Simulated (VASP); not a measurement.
Crystal: HCl.

```
H Cl
1.0
     0.00000    3.59902    3.72515
     1.53809    0.00000    3.72515
     1.53809    3.59902    0.00000
H Cl
1 1
Direct
  0.00000 0.00000 0.00000
  0.50000 0.50000 0.50000
```

- Program: VASP 6.6.1
- Task: relaxation of cell and atoms
- Functional: PBE
- Potentials or basis: VASP PAW PBE potentials, release 64 (H, Cl)
- Cutoff: 520 eV
- k mesh: 9 × 9 × 9
- Occupations: gaussian, width 0.1 eV
- Spin: no spin polarisation

At the start: pressure 0.2 GPa; volume 20.62 Å³/atom.

Question: How do energy, volume and symmetry change on relaxing?

Answer: Over 15 steps the energy falls by 4.1 meV/atom and the volume is 23.84 Å³/atom (+15.6 %); space group I4/mmm (No. 139, to 0.05 Å).

The path:
| step | energy change (eV) | largest force (eV/Å) | pressure (GPa) | volume (Å³) |
| --- | --- | --- | --- | --- |
| 1 | 0.0000 | 0.0000 | 0.25 | 41.24 |
| 2 | -0.0005 | 0.0000 | 0.30 | 41.36 |
| 3 | -0.0016 | 0.0000 | 0.49 | 41.70 |
| 4 | -0.0021 | 0.0000 | 0.86 | 42.38 |
| 5 | -0.0023 | 0.0000 | 0.85 | 42.44 |
| 6 | -0.0027 | 0.0000 | 0.82 | 42.61 |
| 7 | -0.0034 | 0.0000 | 0.78 | 42.96 |
| 8 | -0.0047 | 0.0000 | 0.68 | 43.66 |
| 9 | -0.0065 | 0.0000 | 0.52 | 45.08 |
| 10 | -0.0077 | 0.0000 | 0.24 | 47.98 |
| 11 | -0.0081 | 0.0000 | 0.04 | 47.82 |
| 12 | -0.0082 | 0.0000 | -0.03 | 47.76 |
| 13 | -0.0082 | 0.0000 | -0.02 | 47.76 |
| 14 | -0.0082 | 0.0000 | -0.02 | 47.74 |
| 15 | -0.0082 | 0.0000 | -0.02 | 47.68 |

Final structure:
```
H Cl
1.0
     0.00000    3.94412    3.93389
     1.53647    0.00000    3.93389
     1.53647    3.94412    0.00000
H Cl
1 1
Direct
  0.00000 0.00000 0.00000
  0.50000 0.50000 0.50000
```

Caveat: the volume moved by over 15 % at a fixed basis, so the end points are rough; the volume moved by +16 % from the deposited cell, more than functionals usually miss.

The PBE cell relaxation behind this (2 atoms in its input) took 5.6 min (wall time) on one MPI rank of Intel Xeon Platinum 8259CL (Skylake/Cascade Lake). Launch command: `mpirun -np 1 vasp_std > vasp.out`. The host was shared with other jobs.
